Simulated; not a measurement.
A sound run on MnRh (P4/mmm), volume scaled by 0.85 (DFT, PBE, all-electron PAW with datasets made for the crystal, scalar-relativistic):

```yaml
crystal:
  lattice:
    - [2.6323917909, 0.0, 0.0]
    - [0.0, 2.6323917909, 0.0]
    - [0.0, 0.0, 3.3722749244]
  atoms:
    - { symbol: Mn, position: [0.0, 0.0, 0.0], spin: 4.0 }
    - { symbol: Rh, position: [0.5, 0.5, 0.5] }
magnetization:
  spin_polarized: true
kpoints:
  mp_grid: { grid: [12, 12, 9] }
scf:
  occupations: { method: fermi_dirac, width: 0.05 }
  lower_state_search: "off"
hamiltonian:
  xc: pbe
  pseudopotentials: { kind: all_electron, datasets: crystal }
output:
  forces: true
  stress: true
  eigenvalues: false
```

It converged in 25 iterations. Site moments (μB): Mn1 1.36, Rh2 -0.01. Cell moment 1.37 μB. Pressure 26.06 GPa.

The input is then changed, output keys apart:

```diff
-  lower_state_search: "off"
+  lower_state_search: light
```

Problem. How does the run end?

Solution. The run converged. Free energy -161715.2846 eV against -161715.2846 eV, cell moment 1.37 μB, pressure 26.06 GPa. The change did no harm here: the energy is that of the sound run to 1 meV per atom.
```
settings of this run that can trade accuracy for cost: output.eigenvalues: false. Do not mix this run's numbers with those of runs without the same settings; the input reference describes each key
hamiltonian.pseudopotentials.datasets: crystal makes datasets for this crystal and solves the spheres of its atoms anew in each pass: cutoff 320.0 eV, the density's 1280.0 eV; for an error of 0.50 meV an atom under PBE, 1.0 meV for the cell; an energy difference from a run of another recipe may be off by several times the error for the cell, under r2SCAN by more, where some 0.1 meV an atom stays a …
Engine: dft
Pseudopotentials: kind: all_electron
Pseudopotential: Mn, paw, valence charge 15, recommended cutoff 320 eV (normal), crystal/all_electron/pbe/scalar/gaussian/Mn, Koelling and Harmon's equation, gaussian nucleus
Pseudopotential: Rh, paw, valence charge 17, recommended cutoff 320 eV (normal), crystal/all_electron/pbe/scalar/gaussian/Rh, Koelling and Harmon's equation, gaussian nucleus
Functional definition: PBE
  parameter kappa = 0.804
  parameter beta = 0.06672455060314922
  exchange = pbe_x(kappa = kappa, mu = beta*pi^2/3)
  correlation = pbe_c(beta = beta)
a search for the magnetic state begins, with frozen cores and fixed partial waves. It gives no result and prints no iterations
the search for the magnetic state of this step took 15 SCF iterations with frozen cores. It stayed in its first state, in which the spheres begin
Crystal: 2 atoms, lattice volume = 23.368 Å³
Basis set: ecut = 320 eV, 293 PW (Γ), exchange–correlation on 32×32×40 points (8 copies of the dense FFT grid, shifted against one another)
Bands: 22, of which v1, the nominal top of the filled ones, is band 16 counted from 1 (15 counted from 0)
Symmetry: 16 space group operations
Space group: P4/mmm (ITA 123), of the structure as read, at distance tolerance 2.9e-5 Å
Magnetic group: BNS 123.339 (UNI 999), of the structure as read, at distance tolerance 2.9e-5 Å
k-points: 140 of 1296
Non-local potential: Mn, projectors of the file, l = 0: 2, l = 1: 2, l = 2: 2
[...]
  E_nonlocal   = -38.451303
  E_hartree    = 1083.509482
  E_xc         = -141.536463
  E_vxc        = -184.776191  (∫ρ·V_xc dr)
  E_paw        = -163416.334965  (= ΣΔE_a)
  E_vpaw       = -7598.636620  (= ΣTr[D̂ρ^β])
  E_ewald      = -4701.390474
  E_smearing   = -0.019085  (= −TS)
  E_closure    = 7005.731124  (closes the sum)
  Σ components = -161715.284633   (vs F -161715.284633, Δ=0.00e0)
  The terms above E_closure are by the made datasets' own strengths, without shells solved beside the bands.
--- Forces (eV/Å), atoms counted from 1 ---
  atom   1  Mn    -0.00000000     0.00000000     0.00000000
  atom   2  Rh     0.00000000     0.00000000     0.00000000
  max |Σ_I F_I| component: 9.86e-32 eV/Å
--- Stress (GPa, compression-positive) ---
       19.401657       0.000000       0.000000
        0.000000      19.401657       0.000000
        0.000000       0.000000      39.371069
  P = ⅓ Tr σ = 26.0581 GPa (260.581 kbar)
settings of this run that can trade accuracy for cost: output.eigenvalues: false. Do not mix this run's numbers with those of runs without the same settings; the input reference describes each key
```

Run times: of two timed runs behind this (inputs of 2 atoms), the shorter took 57 s of wall time and the longer 66 s, on one thread of Arm Neoverse V1. Launch command: `dft run input.yaml --threads 1 --pin off --max-ram 3072MiB --backend cpu --events-out ev --progress --plain --runs-dir out`. The hosts were shared, and the program was a development build.
